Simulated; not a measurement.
Clean, relaxed (110) surface of SnS$_{2}$, space group P-3m1 (No. 164) (top face towards +c; atoms held fixed, by place in the list: 1, 2, 3, 4, 5, 6):

```yaml
crystal:
  lattice:
    - [5.79992, 0.00000, 0.00000]
    - [0.00000, 6.35618, 0.00000]
    - [0.00000, 0.00000, 22.50461]
  atoms:
    - { symbol: Sn, position: [0.00000, 0.50000, 0.37770] }
    - { symbol: S, position: [0.74514, 0.83333, 0.37770] }
    - { symbol: S, position: [0.25486, 0.16667, 0.37770] }
    - { symbol: Sn, position: [0.00000, 0.00000, 0.45923] }
    - { symbol: S, position: [0.74514, 0.33333, 0.45923] }
    - { symbol: S, position: [0.25486, 0.66667, 0.45923] }
    - { symbol: Sn, position: [0.00000, 0.50000, 0.54793] }
    - { symbol: S, position: [0.73292, 0.82293, 0.53975] }
    - { symbol: S, position: [0.26708, 0.17707, 0.53975] }
    - { symbol: Sn, position: [0.00000, 0.00000, 0.61018] }
    - { symbol: S, position: [0.78244, 0.30647, 0.63365] }
    - { symbol: S, position: [0.21756, 0.69353, 0.63365] }
```

Method: DFT PBE+D3(BJ), scalar-relativistic, plane waves, PAW. Settings: cutoff 420 eV, Γ-centred mesh 5×4×1 on the computed 12-atom cell, Gaussian smearing of 0.05 eV; no spin polarisation. The cell repeats along c with a dipole correction in the vacuum.

With the adsorbate the run is spin-polarised, so any moments that the slab's own atoms take up count into E_ads.

BH2 is adsorbed on the top face, one adsorbate per 36.9 Å², and relaxed from 2 starting sites (fractions of a and b). The adsorption energy is E(slab + adsorbate) − E(slab) − E(free adsorbate, spin-polarised where open-shell). Heights count from the highest slab atom after relaxation. Δp counts per cell along +c. Bonded neighbours lie within 1.25 times the sum of covalent radii (1.35 for H) and, on that scale, within 12 % of the closest. With the adsorbate the cell is lengthened along c to keep the vacuum.

```
                          start ends at E_ads (eV) height (Å) shortest contact  Δp (e·Å) whole?
        top (S) at (0.78, 0.31) (0.00, 0.50), 2 bonded neighbours (S)       -4.20        1.08        B–S 1.96 Å    +0.117     yes
hollow (S-Sn-S) at (0.67, 0.67) (0.44, 0.91), 1 bonded neighbour (S), largest slab move 1.8 Å       -3.78       -0.03        B–S 1.77 Å    +0.235     yes
```

Among the sites tried, the lowest end comes from the top (S) at (0.78, 0.31) start; other sites may lie lower.

Each end is the local minimum or symmetric point that its start leads to. Where slab atoms move by over 1 Å the face has restacked or been rebuilt, which that row's energy includes. The slab is only 5.5 Å thick, so the energies aren't converged with thickness.

Wall-clock times, where recorded: PBE+D3(BJ) cell relaxation (3 atoms), 7 s on 2 threads; PBE+D3(BJ) relaxation (4 runs, 3 to 15 atoms), 36 s to 39 min each on 1 to 4 threads. They ran on various AMD EPYC, Arm Neoverse and Intel Xeon processors (where recorded). Launch command of the longest: `dft run input.yaml --threads 4 --pin off --max-ram 10240MiB --backend cpu --events-out ev --progress --plain --runs-dir out`. This isn't a like-for-like benchmark. Some hosts were shared with other jobs. The program was a development build.
